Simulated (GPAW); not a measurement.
# Cr (Im-3m) in GPAW: equation of state

How stiff is Cr in PBEsol, and what volume does it want? The cell is scaled to several volumes.

All numbers are computed with GPAW 26.7.0; they aren't measurements. Logs are shortened: lines on timing, memory, paths and dates and some standing lists are left out, and cuts for length are marked. The log counts tension as positive stress, the text compression.

## Step 1: The crystal as given

The structure is cubic, space group Im-3m (No. 229). The conventional cell has a = 2.969 Å, b = 2.969 Å, c = 2.969 Å, α = 90.00°, β = 90.00°, γ = 90.00°. Cr (site symmetry m-3m) is surrounded by 8 Cr at 2.57 Å.

## Step 2: Equation of state, PBEsol, collinear spin, ferromagnetic start

run.py reads:

```python
from ase import Atoms
from ase.eos import EquationOfState
from ase.io import Trajectory
from ase.units import GPa
from gpaw import GPAW, PW, setup_paths

setup_paths.insert(0, '.')

atoms = Atoms(['Cr'],
              cell=[[-1.4844496776, 1.4844496776, 1.4844496776],
                    [1.4844496776, -1.4844496776, 1.4844496776],
                    [1.4844496776, 1.4844496776, -1.4844496776]],
              scaled_positions=[[0.0, 0.0, 0.0]],
              pbc=True)
atoms.set_initial_magnetic_moments([3.0])

traj = Trajectory('eos.traj', 'w')
volumes, energies = [], []
for x in [0.94, 0.96, 0.98, 1.0, 1.02, 1.04, 1.06]:
    a = atoms.copy()
    a.set_cell(atoms.cell * x**(1 / 3), scale_atoms=True)
    calc = GPAW(mode=PW(600),
                xc='PBEsol',
                kpts={'size': (12, 12, 12), 'gamma': True},
                occupations={'name': 'fermi-dirac', 'width': 0.05},
                nbands=11,
                convergence={'density': 1e-05, 'energy': 1e-05},
                maxiter=150,
                txt=f'eos-{x:.2f}.txt')
    a.calc = calc
    energies.append(a.get_potential_energy(force_consistent=True))
    volumes.append(a.get_volume())
    p = -a.get_stress()[:3].mean() / GPa
    calc.write(f'eos-{x:.2f}.gpw')
    traj.write(a)
    print(f'{x:.2f} {volumes[-1]:10.4f} A^3 {energies[-1]:14.6f} eV {p:9.3f} GPa', flush=True)

v0, e0, B = EquationOfState(volumes, energies, eos='birchmurnaghan').fit()
print(f'V0 = {v0:.4f} A^3, E0 = {e0:.6f} eV, B0 = {B / GPa:.2f} GPa')
```

Potentials or basis: PAW data sets generated in the run's folder for this functional, pw.

On the command line:

```bash
$ gpaw-setup -f PBEsol Cr
$ OMP_NUM_THREADS=1 python run.py
```

Output:

```text
__  _  _
 | _ |_)|_||  |
 |__||  | ||/\| - 26.7.0

Input parameters:
  mode=PW(ecut=600.0),
  convergence={'density': 1e-05, 'energy': 1e-05},
  kpts=MonkhorstPack(size=(12, 12, 12), gamma=True),
  maxiter=150,
  nbands=11,
  occupations=Occupations(name='fermi-dirac', width=0.05),
  xc=XC(name='PBEsol')

Diagonalizing LCAO Hamiltonian
Converting LCAO to pw mode

       Cr

Atoms  # Å, Bohr magnetons
|   | symbol |        x |        y |        z |    initial magnetic moments |
|---|--------|----------|----------|----------|-----------------------------|
| 0 |     Cr | 0.000000 | 0.000000 | 0.000000 | ( 0.0000,  0.0000,  3.0000) |

Unit cell  # Å
| periodic |         x |         y |         z |  lengths |     angles |
|----------|-----------|-----------|-----------|----------|------------|
|      yes | -1.464387 |  1.464387 |  1.464387 | 2.536393 | 109.471221 |
|      yes |  1.464387 | -1.464387 |  1.464387 | 2.536393 | 109.471221 |
|      yes |  1.464387 |  1.464387 | -1.464387 | 2.536393 | 109.471221 |

Number of symmetries: 48
Symmetry operations  # r_c * U_cc + t_c -> r_c
|    | kind |            matrix            |
|----|------|------------------------------|
|  0 |  σ   |  1, 1, 1,  0, 0,-1,  0,-1, 0 |
|  1 |  C4  |  1, 1, 1,  0, 0,-1, -1, 0, 0 |
|  2 |  C2  |  1, 1, 1,  0,-1, 0,  0, 0,-1 |
|  3 |  S6  |  1, 1, 1,  0,-1, 0, -1, 0, 0 |
|  4 |  S6  |  1, 1, 1, -1, 0, 0,  0, 0,-1 |
|  5 |  C4  |  1, 1, 1, -1, 0, 0,  0,-1, 0 |
|  6 |  E   |  1, 0, 0,  0, 1, 0,  0, 0, 1 |
|  7 |  σ   |  1, 0, 0,  0, 1, 0, -1,-1,-1 |
|  8 |  σ   |  1, 0, 0,  0, 0, 1,  0, 1, 0 |
|  9 |  C3  |  1, 0, 0,  0, 0, 1, -1,-1,-1 |
| 10 |  C3  |  1, 0, 0, -1,-1,-1,  0, 1, 0 |
| 11 |  σ   |  1, 0, 0, -1,-1,-1,  0, 0, 1 |
| 12 |  σ   |  0, 1, 0,  1, 0, 0,  0, 0, 1 |
| 13 |  C2  |  0, 1, 0,  1, 0, 0, -1,-1,-1 |
| 14 |  C3  |  0, 1, 0,  0, 0, 1,  1, 0, 0 |
| 15 |  S4  |  0, 1, 0,  0, 0, 1, -1,-1,-1 |
| 16 |  S4  |  0, 1, 0, -1,-1,-1,  1, 0, 0 |
| 17 |  C3  |  0, 1, 0, -1,-1,-1,  0, 0, 1 |
| 18 |  C3  |  0, 0, 1,  1, 0, 0,  0, 1, 0 |
| 19 |  S4  |  0, 0, 1,  1, 0, 0, -1,-1,-1 |
| 20 |  σ   |  0, 0, 1,  0, 1, 0,  1, 0, 0 |
| 21 |  C3  |  0, 0, 1,  0, 1, 0, -1,-1,-1 |
| 22 |  C2  |  0, 0, 1, -1,-1,-1,  1, 0, 0 |
| 23 |  S4  |  0, 0, 1, -1,-1,-1,  0, 1, 0 |
| 24 |  C4  |  0, 0,-1,  1, 1, 1,  0,-1, 0 |
| 25 |  σ   |  0, 0,-1,  1, 1, 1, -1, 0, 0 |
| 26 |  S6  |  0, 0,-1,  0,-1, 0,  1, 1, 1 |
| 27 |  C2  |  0, 0,-1,  0,-1, 0, -1, 0, 0 |
| 28 |  C4  |  0, 0,-1, -1, 0, 0,  1, 1, 1 |
| 29 |  S6  |  0, 0,-1, -1, 0, 0,  0,-1, 0 |
| 30 |  S6  |  0,-1, 0,  1, 1, 1,  0, 0,-1 |
| 31 |  C4  |  0,-1, 0,  1, 1, 1, -1, 0, 0 |
| 32 |  C4  |  0,-1, 0,  0, 0,-1,  1, 1, 1 |
| 33 |  S6  |  0,-1, 0,  0, 0,-1, -1, 0, 0 |
| 34 |  σ   |  0,-1, 0, -1, 0, 0,  1, 1, 1 |
| 35 |  C2  |  0,-1, 0, -1, 0, 0,  0, 0,-1 |
| 36 |  C2  | -1, 0, 0,  1, 1, 1,  0, 0,-1 |
| 37 |  S6  | -1, 0, 0,  1, 1, 1,  0,-1, 0 |
| 38 |  S6  | -1, 0, 0,  0, 0,-1,  1, 1, 1 |
| 39 |  C2  | -1, 0, 0,  0, 0,-1,  0,-1, 0 |
| 40 |  C2  | -1, 0, 0,  0,-1, 0,  1, 1, 1 |
| 41 |  i   | -1, 0, 0,  0,-1, 0,  0, 0,-1 |
| 42 |  S4  | -1,-1,-1,  1, 0, 0,  0, 1, 0 |
| 43 |  C3  | -1,-1,-1,  1, 0, 0,  0, 0, 1 |
| 44 |  C3  | -1,-1,-1,  0, 1, 0,  1, 0, 0 |
| 45 |  σ   | -1,-1,-1,  0, 1, 0,  0, 0, 1 |
| 46 |  S4  | -1,-1,-1,  0, 0, 1,  1, 0, 0 |
| 47 |  C2  | -1,-1,-1,  0, 0, 1,  0, 1, 0 |

BZ-sampling:
  Number of BZ points: 1728
  Number of IBZ points: 72

  Monkhorst-Pack size: [12, 12, 12]
  Monkhorst-Pack shift: [0.041666666666666664, 0.041666666666666664, 0.041666666666666664]

K-points  # in reciprocal-cell coordinates
|     |                                coordinates |     weight |
|-----|--------------------------------------------|------------|
|   0 | ( -0.00000000,  -0.00000000,  -0.00000000) | 0.00057870 |
|   1 | (  0.08333333,  -0.00000000,  -0.00000000) | 0.00694444 |
|   2 | (  0.08333333,   0.08333333,  -0.08333333) | 0.00347222 |
|   3 | (  0.16666667,  -0.00000000,  -0.08333333) | 0.01388889 |
|   4 | (  0.16666667,  -0.00000000,  -0.00000000) | 0.00694444 |
|   5 | (  0.16666667,   0.08333333,  -0.08333333) | 0.01388889 |
|   6 | (  0.16666667,   0.16666667,  -0.16666667) | 0.00347222 |
|   7 | (  0.25000000,  -0.08333333,  -0.08333333) | 0.00462963 |
|   8 | (  0.25000000,  -0.00000000,  -0.08333333) | 0.02777778 |
|   9 | (  0.25000000,  -0.00000000,  -0.00000000) | 0.00694444 |
| ... |                                            |            |
|  71 | (  0.50000000,   0.50000000,   0.50000000) | 0.00057870 |

Plane wave coefficients: 430
Cutoff: 600.0 eV

Spin-components: 2 (collinear spins)
Bands:           11
Projectors:      6
Spin-degeneracy: 1
Datatype:        complex128

Parallelization:
  kpt:    1
  domain: 1
  band:   1

Density:
  Valence electrons: 6.0
  Components: 2
  Grid points: [15 15 15]
  Charge: 0.0  # |e|

Potential:
  Grid points: [15 15 15]

species:
  Cr:
    name:    Chromium
    Z:       24.0
    valence: 6
    core:    18
    charge:  0.0  # [|e|]
    compensation charges:
      type: gauss
      rc: 0.35  # [Å]
      lmax: 2
    cutoffs:
      filter: 2.14  # [Å]
      core: 3.04  # [Å]
    projectors
    | kind |    occ | energy [eV] | rcut [Å] |
    |------|--------|-------------|----------|
    |   4s |  1.000 |      -4.015 |    1.164 |
    |   4p |  0.000 |      -0.955 |    1.217 |
    |   3d |  5.000 |      -2.928 |    1.111 |
    |    s |        |      23.196 |    1.164 |
    |    p |        |      26.257 |    1.217 |
    |    d |        |      24.283 |    1.111 |

    Using partial waves for Cr as LCAO basis

Reference energy: -28553.124111  # eV

eigensolver:
[... 26 lines left out ...]
convergence criteria:
- Maximum integral of absolute [dens]ity change: 1e-05 electrons / valence electron
- Maximum [total energy] change in last 3 cyles: 1e-05 eV / valence electron
- Maximum integral of absolute [eigenst]ate change: 4e-08 eV^2 / valence electron
maximum number of iterations: 150

SCF iterations
|iter     | |      energy | eigst |  dens |  magmom |
|---------|-|-------------|-------|-------|---------|
|iter:   1| |   -8.998583 | -0.18 |       |  +2.9979|
|iter:   2| |   -9.037556 | -1.89 | -0.43 |  +2.9110|
|iter:   3| |   -9.813023 | -1.63 | -0.45 |  +1.1649|
|iter:   4| |   -9.940152 | -1.72 | -0.76 |  -0.2740|
|iter:   5| |   -9.949747 | -2.42 | -1.13 |  -0.1243|
|iter:   6| |   -9.954269 | -2.94 | -1.58 |  +0.1889|
|iter:   7| |   -9.957971 | -3.10 | -1.47 |  -0.0572|
|iter:   8| |   -9.958202 | -4.40 | -1.98 |  +0.0079|
|iter:   9| |   -9.958235 | -5.51 | -2.72 |  -0.0048|
|iter:  10| |   -9.958235c| -6.50 | -3.10 |  +0.0017|
|iter:  11| |   -9.958237c| -7.11 | -3.49 |  -0.0001|
|iter:  12| |   -9.958237c| -8.17c| -4.82 |  +0.0000|
|iter:  13| |   -9.958237c| -9.12c| -5.44c|  -0.0000|

Converged in 13 steps
Energy contributions relative to reference atoms: (reference = -28553.124111)

Energy contributions:
  Kinetic:         -23.577955
  Coulomb:          16.238663
  Zero:              0.203971
  External:          0.000000
  Xc:               -2.820238
  Entropy:          -0.005355
  Spinorbit:         0.000000
  ----------------------------
  Free energy:      -9.960915
  Extrapolated:     -9.958237

dipole moment: (-3.632775, -3.632775, -3.632775)  # |e|*Ang

Total magnetic moment: (0.000000, 0.000000, -0.000004)

Local magnetic moments
|        x |        y |         z |
|----------|----------|-----------|
| 0.000000 | 0.000000 | -0.000001 |  # Cr   0

Fermi level: 9.918
Eigenvalues  # (at kpt = [-0.000, -0.000, -0.000])
| band index |      eig [eV] | occ [0-1] |      eig [eV] | occ [0-1] |
|------------|---------------|-----------|---------------|-----------|
|          0 |         2.447 |     1.000 |         2.447 |     1.000 |
|          1 |         9.150 |     1.000 |         9.150 |     1.000 |
|          2 |         9.150 |     1.000 |         9.150 |     1.000 |
|          3 |         9.150 |     1.000 |         9.150 |     1.000 |
|          4 |        10.917 |     0.000 |        10.917 |     0.000 |
|          5 |        10.917 |     0.000 |        10.917 |     0.000 |
|          6 |        21.591 |     0.000 |        21.591 |     0.000 |
|          7 |        21.591 |     0.000 |        21.591 |     0.000 |
|          8 |        21.591 |     0.000 |        21.591 |     0.000 |
|          9 |        31.741 |     0.000 |        31.739 |     0.000 |
|         10 |        32.367 |     0.000 |        32.367 |     0.000 |

No gap
No difference between direct/indirect transitions

Stress tensor  # eV/Ang^3
|         x |         y |         z |
|-----------|-----------|-----------|
|  0.167071 |  0.000000 | -0.000000 |
|  0.000000 |  0.167071 | -0.000000 |
| -0.000000 | -0.000000 |  0.167071 |

# Writing to eos-0.96.gpw (mode='')
```

Run time: 91 s. Hardware: 1 thread of Intel Xeon 6975P-C (Granite Rapids), shared host; peak memory 0.2 GiB.

What came out:

```yaml
Equilibrium_volume: "11.12 Å³/atom (rough: see the caveat)"
Bulk_modulus: 282 GPa (rough)
```

Energy against volume, from the lowest point:
```csv
volume (Å³/atom),energy (meV/atom)
12.299,0.00
12.561,40.00
12.823,85.34
13.084,135.38
13.346,189.46
13.608,247.23
13.870,308.03
```

Caveat: the minimum lies near or beyond the end of the volumes run.
